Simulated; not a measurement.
TiPbO3: r2SCAN and r2SCAN + U

```xyz
10
Lattice="7.8692 0.0000 0.0000 0.0000 3.9346 0.0000 0.0000 0.0000 3.9346" Properties=species:S:1:pos:R:3 pbc="T T T"
Pb    0.0000    0.0000    0.0000
Pb    3.9346    0.0000    0.0000
Ti    1.9673    1.9673    1.9673
Ti    5.9019    1.9673    1.9673
O     0.0000    1.9673    1.9673
O     3.9346    1.9673    1.9673
O     1.9673    0.0000    1.9673
O     5.9019    0.0000    1.9673
O     1.9673    1.9673    0.0000
O     5.9019    1.9673    0.0000
```

First run. Method: r2SCAN, PAW datasets, plane waves to 500 eV, 4×7×7 Γ-centred mesh, fermi-dirac occupations of width 0.100 eV. Spin: none.

Second run. Computed with plane-wave PAW DFT: r2SCAN with U_eff = 2.11 eV on Ti d (all-electron-ortho-atomic projectors), 500 eV cutoff, 4×7×7 Γ-centred mesh, fermi-dirac occupations of width 0.044 eV. Spin: none. Both are single points on the same atoms.

Q: How do the results differ?

A: The two runs give:

```csv
quantity,r2SCAN,r2SCAN + U
gap over mesh and path (eV),1.92,2.20
pressure (GPa),0.1,0.8
Bader charge of Pb (e),+1.45,+1.45
Bader charge of Ti (e),+2.35,+2.41
Bader charge of O (e),-1.27,-1.29
```

The gap opens by 0.28 eV. The second level makes the bonding more ionic: Ti goes from +2.35 to +2.41 e.

Origin of the cell: a database entry at a slightly scaled volume.

Caveats: first run, no spin-orbit coupling, which can shift this gap by tenths of an eV; second run, no spin-orbit coupling, which can shift this gap by tenths of an eV; the cell is not relaxed; each U was drawn from a range, not fitted or computed; pressure is positive in compression.

Time and hardware: of two timed runs behind this (inputs of 10 atoms), the shorter took 2 min of wall time and the longer 2.2 min, on one thread (processor not recorded). The program was a development build.
